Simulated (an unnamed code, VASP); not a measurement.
# One calculation of AlGaN2, two programs

Contents of INCAR:

```
SYSTEM = AlGaN2
PREC = Accurate
ENCUT = 520
EDIFF = 1E-6
ISMEAR = 0
SIGMA = 0.02
LREAL = .False.
LASPH = .True.
NELM = 100
ALGO = Fast
ISIF = 2
LWAVE = .False.
LCHARG = .False.
GGA = PE
NBANDS = 21
```

Contents of KPOINTS:

```
Automatic mesh
0
Gamma
  10 10 6
  0 0 0
```

Contents of POSCAR:

```
AlGaN2
1.0
    3.1408770487      0.0000000000      0.0000000000
    0.0000000000      3.1408770487      0.0000000000
    0.0000000000      0.0000000000      4.4238379400
Al Ga N
1 1 2
Direct
    0.5000000000      0.5000000000      0.5000000000
    0.0000000000      0.0000000000      0.0000000000
    0.4526151461      0.0422366103      0.7146925179
    0.0000000000      0.5000000000      0.2617351900
```

Input for the unnamed code:

```yaml
crystal:
  lattice:
    - [3.1408770487, 0.0, 0.0]
    - [0.0, 3.1408770487, 0.0]
    - [0.0, 0.0, 4.42383794]
  atoms:
    - { symbol: Al, position: [0.5, 0.5, 0.5] }
    - { symbol: Ga, position: [0.0, 0.0, 0.0] }
    - { symbol: "N", position: [0.4526151461, 0.0422366103, 0.7146925179] }
    - { symbol: "N", position: [0.0, 0.5, 0.26173519] }
basis:
  ecutwfc: 420
kpoints:
  mp_grid: { grid: [10, 10, 6] }
hamiltonian:
  xc: pbe
scf:
  occupations: { method: gaussian, width: 0.02 }
output:
  forces: true
  stress: true
  eigenvalues: true
  populations: true
```

Change from the starting cell: one atom moved.

Alike in both runs: task single point; functional PBE; k mesh 10 × 10 × 6; occupations gaussian, width 0.02 eV; no spin polarisation.

|  | VASP | unnamed code |
| --- | --- | --- |
| version | VASP 6.6.1 | unnamed code |
| potentials or method | VASP PAW PBE potentials, release 64 (Al, Ga_d, N) | scalar-relativistic, plane waves, PAW |
| plane-wave cutoff (eV) | 520 | 420 |
| valence electrons in the cell | 26 | 26 |

```tsv
	VASP	unnamed code	unnamed code less VASP
gap on the k mesh at the Fermi level (eV)	2.51	2.51	-0.006
least direct gap on the mesh (eV)	2.51	2.51	-0.006
pressure (GPa)	8.1	8.1	+0.04
largest component of the traceless stress (GPa)	7.59	7.51	-0.081
rms of the force components (eV/Å)	1.484	1.481	-0.0032
```

Atom by atom the forces differ by 0.011 eV/Å (rms over components).

Caveats: forces of over 1 eV/Å show positions far from the minimum, so gaps and moduli don't describe the material at rest. A k mesh can miss the band edges.

Run times:

|  | unnamed code | VASP |
| --- | --- | --- |
| wall time | 48 s | not given |
| run on | 1 thread | 1 core |
| processor | not recorded | AMD EPYC 9R14 (Zen 4) |
| launch command | `dft run input.yaml --threads 1 --pin off --max-ram 1331MiB --backend cpu --events-out ev --progress --plain --runs-dir out` | `mpirun -np 1 vasp_std > vasp.out` |

Each run was timed once on a host shared with other jobs, which can slow it. A time includes anything else that the run computed. The unnamed code was a development build.
